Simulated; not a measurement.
TiOs: strain energy, fitted

TiOs, Pm-3m, a = 3.062 Å. The structure is a COD entry; whether it is the stable form wasn't checked. The program: PBEsol, PAW, 420 eV, Γ-centred 18×18×18 mesh on 2 atoms, Gaussian smearing 0.10 eV; no spin polarisation. Series: biaxial strain in the a-b plane, c and atoms relaxed; x is the strain in per cent. y is the free energy over the unstrained cell, V0 = 14.355 Å³/atom.

```
x (%) y (meV/atom)
 -3.0             ?
 -2.0         19.92
 -1.0          4.85
  0.0          0.00
  1.0          4.94
  2.0         19.22
  3.0         42.18
```

**Question.** Fit y = c2 x² + c3 x³ to the other rows, turn c2 into a modulus, and predict the missing energy.

**Answer.** Least squares on the rows shown. y = 4.8718 x² − 0.058774 x³. In eV per unit strain² c2 is 48.72; M is the biaxial modulus (E = M V0 ε²): 48.72 × 160.2 / (14.355) = 544 GPa. The unstrained cell keeps some stress along the strain, worth a slope of 0.15 meV/atom per %, which the form leaves out. At x = -3.0 the fit asked for gives 45.43 meV/atom. The run gave 45.85 meV/atom, so the fit is 0.42 meV/atom too low, 0.92 % of the span of the series, against an rms of 0.12 meV/atom on the fitted rows. The row lies outside the fitted range. With a term in x⁴ added, a fit to the same known rows predicts 44.53 meV/atom, further off still.

Spin–orbit coupling is left out, which can shift energies with elements as heavy as these.

Wall-clock times with 2 atoms in the input, where recorded: PBEsol single point, 7.3 s on one thread of AMD EPYC 7R43 (Zen 3); PBEsol cell relaxation (6 runs), 67 to 76 s each on one thread of Arm Neoverse V1. Each time covers all that its run computed. The hosts were shared, so the times are rough. The program was a development build.
